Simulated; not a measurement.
Runs of the program on CuAu. Symmetry: R-3m, No. 166, trigonal system. The conventional cell has a = 2.886 Å, b = 2.886 Å, c = 12.769 Å, α = 90.00°, β = 90.00°, γ = 120.00°. Around Au (site symmetry -3m) lie 6 Cu at 2.70 Å and 6 Au at 2.89 Å. Around Cu (site symmetry -3m) lie 6 Au at 2.70 Å and 6 Cu at 2.89 Å. The cell comes from a database or a generator and needn't be the stable form of this composition.

```csv
task,level,potentials or basis,cutoff (eV),basis error allowed,pressure (GPa),V0 of scaled cells (Å³/atom),B0 (GPa)
band structure,PBEsol,"all-electron LAPW, inner shells corrected to Dirac's equation",273,0.001 eV/atom,(a),-,-
band structure,LDA,"all-electron LAPW, scalar-relativistic",273,0.001 eV/atom,-12.8,-,-
equation of state,PBEsol,"all-electron LAPW, scalar-relativistic",-,0.0005 eV/atom,-,14.50,(b)
band structure,r2SCAN,"all-electron LAPW, scalar-relativistic",273,0.001 eV/atom,-4.7,-,-
equation of state,r2SCAN,"all-electron LAPW, scalar-relativistic",-,0.001 eV/atom,-,14.84,153
```

Alike in all rows: no spin polarisation; cell as given; k mesh 11 × 11 × 11; smearing fermi-dirac 0.05 eV.

Problem. Estimate the missing entries.

Solution. (a) -8.0; (b) 167.

Caveats: the cell was scaled at fixed shape and fractional positions, which overstates the stiffness of a crystal with free parameters, most of all of layers and chains (some runs).

Not every run made on this cell is shown here.

Wall times with 2 atoms in the input: r2SCAN band structure, 20 s; LDA band structure, 90 s; PBEsol band structure, 3.9 min; PBEsol equation of state, 6.2 min; r2SCAN equation of state, 8.3 min. They ran on one thread of various AMD EPYC and Intel Xeon processors. Each time covers all that its run computed. The hosts were shared with other jobs. The program was a development build.
